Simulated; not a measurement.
**Sn: the effect of target pressure**

The system is Sn.

```
Sn
1.0
    -1.72654    1.77555    2.33834
     1.72654   -1.77555    2.33834
     1.72654    1.77555   -2.33834
Sn
1
Direct
  0.00000 0.00000 0.00000
```

This isn't the form of Sn at room conditions, which is tetragonal (white tin).

Alike in all runs:

* Program: an electronic-structure code
* Task: relaxation of cell and atoms
* Functional: LDA
* Potentials or basis: all-electron LAPW, scalar-relativistic
* Basis error allowed: 0.001 eV/atom
* k mesh: 11 × 11 × 11
* Occupations: fermi-dirac, width 0.05 eV
* Spin: no spin polarisation

Each run relaxes the cell or the atoms first.

```tsv
target pressure	target pressure	relaxed volume (Å³/atom)
0 GPa	-	25.91
2 GPa	2 GPa	25.09
5 GPa	5 GPa	24.06
10 GPa	10 GPa	22.75
20 GPa	20 GPa	?
30 GPa	30 GPa	19.66
```

Task: What does the run with target pressure 20 GPa give?

Result: Relaxed volume 20.95 Å³/atom.

Worked out: In Murnaghan's law V^(-B') rises as a straight line in P. The other rows fit best with B' = 4.2, V0 = 25.91 Å³/atom and B0 = 58 GPa, which gives 20.92 Å³/atom at 20 GPa, against the run's 20.95.

Caveats: the volume moved by over 15 % (some runs).

Time and hardware: 6 timed runs behind this (LDA cell relaxation) took 40 s to 1.8 min of wall time each (median 51 s), on one thread of Arm Neoverse V2. Launch command: `dft run input.yaml --threads 1 --pin off --max-ram 3072MiB --backend cpu --events-out ev --progress --plain --runs-dir out`. The hosts were shared, so the times are rough. The program was a development build.
